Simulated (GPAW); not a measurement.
BaFeO3 in GPAW: the effect of strain biaxial xy

Crystal: BaFeO3.

```
CELL_PARAMETERS angstrom
3.85920 0.00000 0.00000
0.00000 3.85920 0.00000
0.00000 0.00000 4.02000
ATOMIC_POSITIONS crystal
Ba 0.00000 0.00000 0.00000
Fe 0.50000 0.50000 0.50000
O 0.50000 0.00000 0.50000
O 0.00000 0.50000 0.50000
O 0.50000 0.50000 0.00000
```

Alike in all runs:

| Property | Result |
| --- | --- |
| Program | GPAW 26.7.0 |
| Task | single point |
| Functional | PBEsol |
| Potentials or basis | PAW data sets generated in the run's folder for this functional |
| Cutoff | 800 eV |
| Basis | pw |
| k mesh | 6 × 6 × 6 |
| Occupations | fermi-dirac, width 0.05 eV |
| Spin | collinear spin, ferromagnetic start |
| Starting moments | [0.0, 3.0, 0.0, 0.0, 0.0] μB |
| Maxiter | 150 |

Problem. One run gave: pressure -14.2 GPa; moment 3.92 μB. Which strain biaxial xy did it use?
A. 0.04
B. -0.01
C. 0.02
D. 0
E. -0.04

Solution. C.

| strain biaxial xy | pressure (GPa) | moment (μB) |
| --- | --- | --- |
| -0.04 | 0.5 | 3.67 |
| -0.02 | -5.4 | 3.82 |
| -0.01 | -8.1 | 3.83 |
| 0 | -10.5 | 3.84 |
| 0.01 | -12.5 | 3.87 |
| 0.02 | -14.2 | 3.92 |
| 0.04 | -17.0 | 4.01 |

Caveats: the density grid can change from cell to cell, which puts small steps into energies and stress; a cell with one magnetic atom can't hold antiferromagnetic order, which such compounds often take.

Time and hardware: 7 timed runs behind this (PBEsol single point; inputs of 5 atoms) took 2 to 4.4 min of wall time each (median 4 min), on one thread of Arm Neoverse V1. The hosts were shared with other jobs, which can slow a run.
